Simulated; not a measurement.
# FeO2 (R-3m): a series of runs

One crystal, FeO2, is run at these levels: PBE; tasks: single point, equation of state.

All numbers are computed with an electronic-structure code; they aren't measurements. Logs are shortened: lines on timing, memory, paths and dates and some standing lists are left out, and cuts for length are marked.

**1. Starting point**

Symmetry: R-3m, No. 166, trigonal system. Conventional cell: a = 2.992 Å, b = 2.992 Å, c = 14.763 Å, α = 90.00°, β = 90.00°, γ = 120.00°. Fe (site symmetry -3m) is surrounded by 6 O at 1.98 Å. O (site symmetry 3m) has 3 Fe at 1.98 Å as nearest neighbours.

The cell comes from a database or a generator and needn't be the stable form of this composition.

**2. Single point, PBE, collinear spin, ferromagnetic start, 11.95 Å³/atom (volume scaled by 0.94)**

The input, input.yaml:

```yaml
crystal:
  lattice:
    - [1.4653177155, 0.8460015775, 4.820678922]
    - [-1.4653177155, 0.8460015775, 4.820678922]
    - [0.0, -1.6920031551, 4.820678922]
  atoms:
    - { symbol: Fe, position: [0.5, 0.5, 0.5], spin: 3.0 }
    - { symbol: O, position: [0.232084, 0.232084, 0.232084] }
    - { symbol: O, position: [0.767916, 0.767916, 0.767916] }
hamiltonian:
  xc: pbe
  pseudopotentials: { kind: paw }
magnetization:
  spin_polarized: true
kpoints:
  mp_grid: { grid: [10, 10, 10] }
scf:
  occupations: { method: fermi_dirac, width: 0.05 }
output:
  forces: true
  stress: true
  eigenvalues: true
```

Potentials or basis: built-in PAW.

Launch:

```sh
$ dft run input.yaml --threads 2 --pin off --max-ram 5632MiB --backend cpu --events-out ev --progress --plain --runs-dir out
```

What it wrote:

```text
Warning: RAYON_NUM_THREADS=2 ignored (pool sized by the plan → 2); use --threads N
basis.fft_grid_basis auto: the FFT boxes are laid along the combinations [[1, 0, -1], [0, 1, -1], [0, 0, 1]] of the cell's own vectors, 2.931, 2.931 and 5.109 Å long. The dense box has 20×20×36 points. Along the cell's own vectors, as sized, it would have 36×36×36, 3.24 times as many. Of the 12 symmetry operations that the crystal satisfies within crystal.symmetry.tolerance (time reversal apart; of a slab, those that keep its plane) the dense box along the cell's own vectors carries 12, and the one as laid loses 8 of those. basis.fft_grid_basis: typed keeps the cell's own vectors: state it where this run's energies or levels are differenced outside the engine with another run's, or held beside a run that keeps those vectors.
Engine: dft, x86_64-unknown-linux-gnu
Pseudopotentials: kind: paw
Pseudopotential: Fe, paw, valence charge 16, recommended cutoff 420 eV (normal), Fe.paw
Pseudopotential: O, paw, valence charge 6, recommended cutoff 420 eV (normal), O.paw
Functional definition: PBE
  parameter kappa = 0.804
  parameter beta = 0.06672455060314922
  exchange = pbe_x(kappa = kappa, mu = beta*pi^2/3)
  correlation = pbe_c(beta = beta)
Crystal: 3 atoms, lattice volume = 35.856 Å³
Basis set: ecut = 420 eV, 683 PW (Γ), FFT grids on a1−a3, a2−a3, a3, exchange–correlation on 40×40×72 points (8 copies of the dense FFT grid, shifted against one another)
Bands: 20, of which v1, the nominal top of the filled ones, is band 14 counted from 1 (13 counted from 0)
Symmetry: 12 space group operations
Space group: R-3m (ITA 166), of the structure as read, at distance tolerance 3.3e-5 Å
Magnetic group: BNS 166.97 (UNI 1327), of the structure as read, at distance tolerance 3.3e-5 Å
k-points: 116 of 1000
Non-local potential: Fe, projectors of the file, l = 0: 3, l = 1: 2, l = 2: 3, l = 3: 1
Non-local potential: O, projectors of the file, l = 0: 2, l = 1: 2, l = 2: 1
PAW form: soft (Blöchl's): semilocal exchange-correlation on the pseudo side does not see the compensation charge
PAW one-centre angular grid: Fe, 590 points (default); XC on 64 Gauss nodes
PAW one-centre angular grid: O, 110 points (default); XC on 64 Gauss nodes
Initial density: superposition of atomic densities (chi_scale 0.1, normalization cell, long waves kept (reshape's long-wave potential 0.16 eV rms))
Starting moments: Σ|m| = 3 μB on 1 of 3 sites
Initial wavefunctions: pseudopotential atomic-orbital guess
Functional: x = pbe(κ = 0.804, μ = 0.2195149727645171), c = pbe(β = 0.06672455060314922)
SCF iter   1: F=—  HF=-5613.468864 eV  |F-HF|=—  |Δ(HF+E_count)|=         —  Δρ=9.94e-2 (↑4.51e-2 ↓9.94e-2)  dr2=5.09e0  dr2_m=8.04e-1  M=2.000 μB ∫|m|=2.088 μB  β_m=0.30  ethr=3.10e-3  ⟨swp⟩=5.6  Hψ=20232  notcnv=0
Mixer restart at iter 1: flushing history
preconditioner: auto → none  [metal: Δε(μ)=0.009 eV  Ē_g=12.889 eV  σ=0.050 eV  W_gap=0.04  n_scr=10 (ndim 8)  ℏωp=27.7 eV  f_vac=0.168  D(μ)=4.08/eV (n_scr^D=60)  sad-step TF]
SCF iter   2: F=—  HF=-5613.793786 eV  |F-HF|=—  |Δ(HF+E_count)|=   3.25e-1  Δρ=4.95e-2 (↑4.17e-2 ↓4.95e-2)  dr2=1.05e0  dr2_m=4.66e-1  M=2.000 μB ∫|m|=2.079 μB  β_m=0.42  ethr=3.10e-3  ⟨swp⟩=3.6  Hψ=10945  notcnv=0  defer=132
SCF iter   3: F=—  HF=-5613.663966 eV  |F-HF|=—  |Δ(HF+E_count)|=   1.30e-1  Δρ=2.82e-2 (↑1.91e-2 ↓2.82e-2)  dr2=2.98e-1  dr2_m=1.20e-1  M=2.000 μB ∫|m|=2.045 μB  β_m=0.51  ethr=3.10e-3  ⟨swp⟩=2.4  Hψ=7894  notcnv=0  defer=132
SCF iter   4: F=—  HF=-5613.662083 eV  |F-HF|=—  |Δ(HF+E_count)|=   1.88e-3  Δρ=8.04e-3 (↑8.04e-3 ↓3.85e-3)  dr2=2.23e-2  dr2_m=5.17e-3  M=2.000 μB ∫|m|=2.032 μB  β_m=0.61  ethr=1.07e-3  ⟨swp⟩=2.6  Hψ=7615  notcnv=0  defer=132
SCF iter   5: F=—  HF=-5613.679617 eV  |F-HF|=—  |Δ(HF+E_count)|=   1.75e-2  Δρ=3.87e-3 (↑3.87e-3 ↓2.55e-3)  dr2=7.78e-3  dr2_m=1.06e-3  M=2.000 μB ∫|m|=2.030 μB  β_m=0.75  ethr=7.96e-5  ⟨swp⟩=2.5  Hψ=9596  notcnv=0  defer=132
SCF iter   6: F=—  HF=-5613.681070 eV  |F-HF|=—  |Δ(HF+E_count)|=   1.45e-3  Δρ=1.54e-3 (↑9.86e-4 ↓1.54e-3)  dr2=1.17e-3  dr2_m=9.95e-5  M=2.000 μB ∫|m|=2.030 μB  β_m=0.69  ethr=2.78e-5  ⟨swp⟩=2.2  Hψ=8557  notcnv=0  defer=132
SCF iter   7: F=—  HF=-5613.681056 eV  |F-HF|=—  |Δ(HF+E_count)|=   1.41e-5  Δρ=9.88e-4 (↑4.51e-4 ↓9.88e-4)  dr2=4.87e-4  dr2_m=4.42e-5  M=2.000 μB ∫|m|=2.029 μB  β_m=0.85  ethr=4.18e-6  ⟨swp⟩=2.8  Hψ=6880  notcnv=0  defer=132
SCF iter   8: F=—  HF=-5613.681107 eV  |F-HF|=—  |Δ(HF+E_count)|=   5.12e-5  Δρ=4.61e-4 (↑2.50e-4 ↓4.61e-4)  dr2=1.15e-4  dr2_m=1.38e-5  M=2.000 μB ∫|m|=2.029 μB  β_m=0.77  ethr=1.74e-6  ⟨swp⟩=2.6  Hψ=7154  notcnv=0  defer=132
SCF iter   9: F=—  HF=-5613.681119 eV  |F-HF|=—  |Δ(HF+E_count)|=   1.26e-5  Δρ=1.97e-4 (↑4.75e-5 ↓1.97e-4)  dr2=1.06e-5  dr2_m=2.69e-6  M=2.000 μB ∫|m|=2.029 μB  β_m=0.89  ethr=4.12e-7  ⟨swp⟩=2.2  Hψ=6600  notcnv=0  defer=132
SCF iter  10: F=—  HF=-5613.681123 eV  |F-HF|=—  |Δ(HF+E_count)|=   3.63e-6  Δρ=1.02e-4 (↑5.58e-5 ↓1.02e-4)  dr2=7.77e-6  dr2_m=3.35e-7  M=2.000 μB ∫|m|=2.029 μB  β_m=0.84  ethr=3.78e-8  ⟨swp⟩=2.2  Hψ=7836  notcnv=0  defer=132
SCF iter  11: F=—  HF=-5613.681123 eV  |F-HF|=—  |Δ(HF+E_count)|=   4.51e-7  Δρ=3.01e-5 (↑2.09e-5 ↓3.01e-5)  dr2=5.46e-7  dr2_m=3.85e-8  M=2.000 μB ∫|m|=2.029 μB  β_m=0.71  ethr=2.78e-8  ⟨swp⟩=2.5  Hψ=6802  notcnv=0  defer=132
SCF iter  12: F=—  HF=-5613.681123 eV  |F-HF|=—  |Δ(HF+E_count)|=   1.97e-8  Δρ=4.47e-6 (↑2.84e-6 ↓4.47e-6)  dr2=4.80e-9  dr2_m=1.77e-9  M=2.000 μB ∫|m|=2.029 μB  β_m=0.78  ethr=1.95e-9  ⟨swp⟩=2.4  Hψ=7467  notcnv=0  defer=132
SCF iter  13: F=-5613.681123 eV  HF=-5613.681123 eV  |F-HF|=2.70e-10  |Δ(HF+E_count)|=   1.82e-9  Δρ=3.05e-6 (↑5.13e-7 ↓3.05e-6)  dr2=9.69e-10  dr2_m=7.57e-10  M=2.000 μB ∫|m|=2.029 μB  ethr=1.72e-11  ⟨swp⟩=5.1  Hψ=17220  notcnv=0
SCF 1 converged in 13 iterations: F = -5613.681123 eV  dr2 = 9.69e-10
SCF converged after 13 iterations
Magnetization: 2.0000 μB (15.0000 up, 13.0000 down)
Absolute magnetization: 2.0295 μB (∫|ρ↑−ρ↓|, with the PAW one-centre terms)
Spin contamination: 0.0233 ħ² per cell (⟨S²⟩ above its minimum at these occupations)
Per-site moments (μB) at R_I (Å): [(1.6876597002269598, 0.7996458112989804), (0.06227687643177798, 0.7996458112989804), (0.0622768764317783, 0.7996458112989805)]
Free energy (F): -5613.681123 eV
Harris-Foulkes:  -5613.681123 eV  (|F-HF|=2.70e-10)
Internal energy: -5613.647921 eV  (E = F + TS)
E sigma→0 (E₀):  -5613.664522 eV
Entropy (-TS):   -0.033202 eV (-11.067 meV/atom)
Fermi energy:    6.661792 eV
--- Per-component energies (eV) ---
  E_band       = -443.518173
  E_kinetic    = 688.472242
  E_local      = -4443.595480  (includes V_loc(G=0)·N_el)
  E_nonlocal   = 311.286763
  E_hartree    = 1847.954352
  E_xc         = -262.344811
  E_vxc        = -335.920566  (∫ρ·V_xc dr)
  E_paw        = -1676.090629  (= ΣΔE_a)
  E_vpaw       = -359.675177  (= ΣTr[D̂ρ^β])
  E_aug_tail   = 0.006001  (compensation charges beyond the density's cutoff)
  E_ewald      = -2079.336360
  E_smearing   = -0.033202  (= −TS)
  E_closure    = -0.000000  (closes the sum)
  Σ components = -5613.681123   (vs F -5613.681123, Δ=0.00e0)
--- Forces (eV/Å), atoms counted from 1 ---
  atom   1  Fe     0.00000000     0.00000000     0.00000000
  atom   2  O     -0.00000000     0.00000000    -0.69673074
  atom   3  O      0.00000000    -0.00000000     0.69673074
  max |Σ_I F_I| component: 9.25e-18 eV/Å
--- Stress (GPa, compression-positive) ---
      -16.166810       0.000000      -0.000000
        0.000000     -16.166810      -0.000000
        0.000000      -0.000000      -5.252164
  P = ⅓ Tr σ = -12.5286 GPa (-125.286 kbar)
--- Band table (eV; the first three rows and the last of 232) ---
  k-point 0 ↑: bands = ["-82.5689", "-48.6772", "-48.6772", "-48.2930", "-13.0013", "-10.9027", "0.6142", "0.7292", "0.7292", "3.9775", "3.9775", "4.8397", "4.8397", "5.0595", "5.8618", "8.5196", "8.5196", "12.8531", "16.3270", "19.8150"]
  k-point 1 ↑: bands = ["-82.5682", "-48.6842", "-48.6788", "-48.2919", "-12.8902", "-10.9278", "0.6869", "0.7642", "0.8202", "3.5727", "3.7013", "4.7343", "5.0354", "5.2068", "5.8911", "8.2389", "8.4554", "13.2945", "16.7532", "19.8692"]
  k-point 2 ↑: bands = ["-82.5665", "-48.7026", "-48.6832", "-48.2890", "-12.5841", "-10.9979", "0.6334", "1.0632", "1.1437", "2.6622", "3.2817", "4.6260", "5.1925", "5.3905", "5.8233", "7.6691", "8.3441", "14.4073", "17.7484", "20.0248"]
  k-point 115 ↓: bands = ["-80.4686", "-46.5967", "-46.5967", "-46.3001", "-12.8081", "-10.9052", "1.3630", "1.3630", "1.7977", "4.2918", "4.8778", "4.8778", "6.1260", "6.1260", "7.6348", "9.4001", "9.4001", "15.1254", "15.2619", "19.4914"]
```

Wall time 5.7 s (2 threads of Intel Xeon Platinum 8488C (Sapphire Rapids), shared host); peak memory 0.47 GiB.

Results:

| Quantity | Value |
| --- | --- |
| Free energy | -5613.6811 eV |
| Pressure | -12.5 GPa |
| Largest force | 0.697 eV/Å |
| Band gap on the k mesh | none (metal or under the smearing width) |
| Net moment | 2.00 μB per cell |
| Absolute moment | 2.03 μB per cell |
| Site moments | Fe +1.69; O +0.06 μB |

Caveat: the pressure holds a Pulay correction of +0.7 GPa for the finite cutoff; a cell with one magnetic atom can't hold antiferromagnetic order, which such compounds often take; semilocal functionals often make such compounds metallic where correlation or magnetic order opens a gap, which also shifts bond lengths.

**3. Single point, PBE, collinear spin, ferromagnetic start, 12.21 Å³/atom (volume scaled by 0.96)**

Edit input.yaml of step 2 so:

```diff
@@ -2,5 +2,5 @@
   lattice:
-    - [1.4653177155, 0.8460015775, 4.820678922]
-    - [-1.4653177155, 0.8460015775, 4.820678922]
-    - [0.0, -1.6920031551, 4.820678922]
+    - [1.4756371943, 0.8519595314, 4.8546284836]
+    - [-1.4756371943, 0.8519595314, 4.8546284836]
+    - [0.0, -1.7039190628, 4.8546284836]
   atoms:
```

Potentials or basis: built-in PAW.

Launch:

```sh
$ dft run input.yaml --threads 2 --pin off --max-ram 5632MiB --backend cpu --events-out ev --progress --plain --runs-dir out
```

Run time: 5.8 s. Hardware: 2 threads of Intel Xeon Platinum 8488C (Sapphire Rapids), shared host; peak memory 0.47 GiB.

It converged, with:

| Quantity | Value |
| --- | --- |
| Free energy | -5613.6152 eV |
| Pressure | -15.1 GPa |
| Largest force | 0.914 eV/Å |
| Band gap on the k mesh | none (metal or under the smearing width) |
| Net moment | 2.00 μB per cell |
| Absolute moment | 2.03 μB per cell |
| Site moments | Fe +1.71; O +0.05 μB |

Caveat: the pressure holds a Pulay correction of +0.7 GPa for the finite cutoff; a cell with one magnetic atom can't hold antiferromagnetic order, which such compounds often take; semilocal functionals often make such compounds metallic where correlation or magnetic order opens a gap, which also shifts bond lengths.

**4. Single point, PBE, collinear spin, ferromagnetic start, 12.46 Å³/atom (volume scaled by 0.98)**

Edit input.yaml of step 3 so:

```diff
@@ -2,5 +2,5 @@
   lattice:
-    - [1.4756371943, 0.8519595314, 4.8546284836]
-    - [-1.4756371943, 0.8519595314, 4.8546284836]
-    - [0.0, -1.7039190628, 4.8546284836]
+    - [1.4858143242, 0.8578353, 4.8881097381]
+    - [-1.4858143242, 0.8578353, 4.8881097381]
+    - [0.0, -1.7156706001, 4.8881097381]
   atoms:
```

Launch:

```sh
$ dft run input.yaml --threads 2 --pin off --max-ram 5632MiB --backend cpu --events-out ev --progress --plain --runs-dir out
```

Wall time 8.6 s (2 threads of Intel Xeon Platinum 8488C (Sapphire Rapids), shared host); peak memory 0.47 GiB.

Results (log left out):

```
Free energy            : -5613.5379 eV
Pressure               : -17.3 GPa
Largest force          : 1.111 eV/Å
Band gap on the k mesh : none (metal or under the smearing width)
Net moment             : 2.00 μB per cell
Absolute moment        : 2.04 μB per cell
Site moments           : Fe +1.73; O +0.05 μB
```

Caveat: the pressure holds a Pulay correction of +0.7 GPa for the finite cutoff; a cell with one magnetic atom can't hold antiferromagnetic order, which such compounds often take; semilocal functionals often make such compounds metallic where correlation or magnetic order opens a gap, which also shifts bond lengths; forces of over 1 eV/Å show positions far from the minimum, so gaps and moduli don't describe the material at rest.

**5. Single point, PBE, collinear spin, ferromagnetic start, 12.71 Å³/atom**

Edit input.yaml of step 4 so:

```diff
@@ -2,5 +2,5 @@
   lattice:
-    - [1.4858143242, 0.8578353, 4.8881097381]
-    - [-1.4858143242, 0.8578353, 4.8881097381]
-    - [0.0, -1.7156706001, 4.8881097381]
+    - [1.4958539147, 0.8636316603, 4.9211385085]
+    - [-1.4958539147, 0.8636316603, 4.9211385085]
+    - [0.0, -1.7272633207, 4.9211385085]
   atoms:
@@ -22 +22,5 @@
   eigenvalues: true
+  write_density: true
+  write_potential: true
+  elf: true
+  volumetric_format: npy
```

Launch:

```sh
$ dft run input.yaml --threads 2 --pin off --max-ram 5632MiB --backend cpu --events-out ev --progress --plain --runs-dir out
```

Run time: 8.8 s. Hardware: 2 threads of Intel Xeon Platinum 8488C (Sapphire Rapids), shared host; peak memory 0.48 GiB.

It converged, with:

```
Free energy            : -5613.4505 eV
Pressure               : -19.3 GPa
Largest force          : 1.290 eV/Å
Band gap on the k mesh : none (metal or under the smearing width)
Net moment             : 2.00 μB per cell
Absolute moment        : 2.05 μB per cell
Site moments           : Fe +1.75; O +0.04 μB
```

Caveat: the pressure holds a Pulay correction of +0.7 GPa for the finite cutoff; a cell with one magnetic atom can't hold antiferromagnetic order, which such compounds often take; semilocal functionals often make such compounds metallic where correlation or magnetic order opens a gap, which also shifts bond lengths; forces of over 1 eV/Å show positions far from the minimum, so gaps and moduli don't describe the material at rest.

**6. Single point, PBE, collinear spin, ferromagnetic start, 12.97 Å³/atom (volume scaled by 1.02)**

Edit input.yaml of step 5 so:

```diff
@@ -2,5 +2,5 @@
   lattice:
-    - [1.4958539147, 0.8636316603, 4.9211385085]
-    - [-1.4958539147, 0.8636316603, 4.9211385085]
-    - [0.0, -1.7272633207, 4.9211385085]
+    - [1.5057605207, 0.869351242, 4.9537297795]
+    - [-1.5057605207, 0.869351242, 4.9537297795]
+    - [0.0, -1.738702484, 4.9537297795]
   atoms:
@@ -22,5 +22 @@
   eigenvalues: true
-  write_density: true
-  write_potential: true
-  elf: true
-  volumetric_format: npy
```

Potentials or basis: built-in PAW.

Launch:

```sh
$ dft run input.yaml --threads 2 --pin off --max-ram 5632MiB --backend cpu --events-out ev --progress --plain --runs-dir out
```

Run time: 7.5 s. Hardware: 2 threads of Intel Xeon Platinum 8488C (Sapphire Rapids), shared host; peak memory 0.49 GiB.

The run converged. Its results:

* Free energy: -5613.3545 eV
* Pressure: -21.0 GPa
* Largest force: 1.452 eV/Å
* Band gap on the k mesh: none (metal or under the smearing width)
* Net moment: 2.00 μB per cell
* Absolute moment: 2.06 μB per cell
* Site moments: Fe +1.77; O +0.03 μB

Caveat: the pressure holds a Pulay correction of +0.7 GPa for the finite cutoff; a cell with one magnetic atom can't hold antiferromagnetic order, which such compounds often take; semilocal functionals often make such compounds metallic where correlation or magnetic order opens a gap, which also shifts bond lengths; forces of over 1 eV/Å show positions far from the minimum, so gaps and moduli don't describe the material at rest.

**7. Single point, PBE, collinear spin, ferromagnetic start, 13.22 Å³/atom (volume scaled by 1.04)**

Edit input.yaml of step 6 so:

```diff
@@ -2,5 +2,5 @@
   lattice:
-    - [1.5057605207, 0.869351242, 4.9537297795]
-    - [-1.5057605207, 0.869351242, 4.9537297795]
-    - [0.0, -1.738702484, 4.9537297795]
+    - [1.5155384604, 0.8749965381, 4.9858977574]
+    - [-1.5155384604, 0.8749965381, 4.9858977574]
+    - [0.0, -1.7499930762, 4.9858977574]
   atoms:
@@ -22 +22,5 @@
   eigenvalues: true
+  write_density: true
+  write_potential: true
+  elf: true
+  volumetric_format: npy
```

Launch:

```sh
$ dft run input.yaml --threads 2 --pin off --max-ram 5632MiB --backend cpu --events-out ev --progress --plain --runs-dir out
```

Wall time 14 s (2 threads of Intel Xeon Platinum 8488C (Sapphire Rapids), shared host); peak memory 0.49 GiB.

The run converged. Its results:

```yaml
Free_energy: -5613.2508 eV
Pressure: -22.5 GPa
Largest_force: 1.596 eV/Å
Band_gap_on_the_k_mesh: none (metal or under the smearing width)
Net_moment: 2.00 μB per cell
Absolute_moment: 2.08 μB per cell
Site_moments: Fe +1.80; O +0.02 μB
```

Caveat: the pressure holds a Pulay correction of +0.7 GPa for the finite cutoff; a cell with one magnetic atom can't hold antiferromagnetic order, which such compounds often take; semilocal functionals often make such compounds metallic where correlation or magnetic order opens a gap, which also shifts bond lengths; forces of over 1 eV/Å show positions far from the minimum, so gaps and moduli don't describe the material at rest.

**8. Single point, PBE, collinear spin, ferromagnetic start, 13.48 Å³/atom (volume scaled by 1.06)**

Edit input.yaml of step 7 so:

```diff
@@ -2,5 +2,5 @@
   lattice:
-    - [1.5155384604, 0.8749965381, 4.9858977574]
-    - [-1.5155384604, 0.8749965381, 4.9858977574]
-    - [0.0, -1.7499930762, 4.9858977574]
+    - [1.5251918319, 0.8805699147, 5.0176559242]
+    - [-1.5251918319, 0.8805699147, 5.0176559242]
+    - [0.0, -1.7611398295, 5.0176559242]
   atoms:
```

Launch:

```sh
$ dft run input.yaml --threads 2 --pin off --max-ram 5632MiB --backend cpu --events-out ev --progress --plain --runs-dir out
```

Wall time 32 s (2 threads of Intel Xeon Platinum 8488C (Sapphire Rapids), shared host); peak memory 0.76 GiB.

Results (log left out):

```yaml
Free_energy: -5613.1419 eV
Pressure: -23.2 GPa
Largest_force: 1.611 eV/Å
Band_gap_on_the_k_mesh: none (metal or under the smearing width)
Net_moment: 2.00 μB per cell
Absolute_moment: 2.15 μB per cell
Site_moments: Fe +1.86; O -0.01 μB
```

Caveat: the pressure holds a Pulay correction of +0.6 GPa for the finite cutoff; a cell with one magnetic atom can't hold antiferromagnetic order, which such compounds often take; semilocal functionals often make such compounds metallic where correlation or magnetic order opens a gap, which also shifts bond lengths; forces of over 1 eV/Å show positions far from the minimum, so gaps and moduli don't describe the material at rest.

**9. Equation of state, PBE, collinear spin, ferromagnetic start**

Potentials or basis: built-in PAW.

No new run: the results of the series are fitted here.

Results:

```
Equilibrium volume                        : 11.11 Å³/atom (rough: see the caveat)
Bulk modulus at fixed shape and positions : 209 GPa (rough)
```

Energy against volume, from the lowest point:
| volume (Å³/atom) | energy (meV/atom) |
| --- | --- |
| 11.952 | 0.00 |
| 12.206 | 21.97 |
| 12.461 | 47.74 |
| 12.715 | 76.89 |
| 12.969 | 108.89 |
| 13.224 | 143.45 |
| 13.478 | 179.75 |

Caveat: the minimum lies near or beyond the end of the volumes run; the cell was scaled at fixed shape and fractional positions, which overstates the stiffness of a crystal with free parameters, most of all of layers and chains.
